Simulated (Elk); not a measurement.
# Along the shortest CuAu bond

```
Cu Au
1.0
     2.85070    0.00000    0.00000
     0.00000    2.85070    0.00000
     0.00000    0.00000    3.58161
Cu Au
1 1
Direct
  0.50000 0.50000 0.50000
  0.00000 0.00000 0.00000
```

Atom numbers follow the list: Cu1, Au2.

The cell is the one relaxed in the Materials Project (mp-522), not relaxed further here; entries there can be hypothetical.

No spin–orbit coupling, which matters for the heavy atoms here.

These are results of Elk 11.2.3 with local patches, DFT, PBE, all-electron APW+lo, Dirac cores, scalar-relativistic bands, not measurements.

Sampling and basis: a Γ-centred 12×12×9 k mesh, Fermi–Dirac smearing of 0.0816 eV, R·Kmax = 8 on the mean sphere radius, lmax = 10, no spin polarisation; no run of a second program bears this one out, and levels, gaps and moments can depend on Elk's basis and start.

The line runs from the nucleus of Cu1 to its nearest neighbour, Au2 or a periodic image of it, 2.696 Å away.

Sphere radii: Cu 2.13, Au 2.48 bohr.

The ELF can kink where the line crosses a sphere's surface.

Rows next to the minimum are withheld:

| x (Å) | density (e/Å³) | ELF |
| --- | --- | --- |
| 0.091 | 721 | 0.81 |
| 0.274 | 42.8 | 0.60 |
| 0.457 | 11.4 | 0.71 |
| 0.640 | 2.55 | 0.40 |
| 0.823 | 0.773 | 0.18 |
| 1.737 | 0.971 | 0.36 |
| 1.919 | 2.49 | 0.52 |
| 2.102 | 7.29 | 0.64 |
| 2.285 | 22.5 | 0.35 |
| 2.468 | 239 | 0.71 |

Task: Where is the density lowest on the line, and how low?

Result: 0.29 e/Å³, about 1.23 Å from Cu1, where the ELF is 0.21.

The Elk run behind this (2 atoms in its input) took 2.5 min (wall time) on one thread of Arm Neoverse N1. Launch command: `OMP_NUM_THREADS=1 elk`. The host was shared with other jobs.
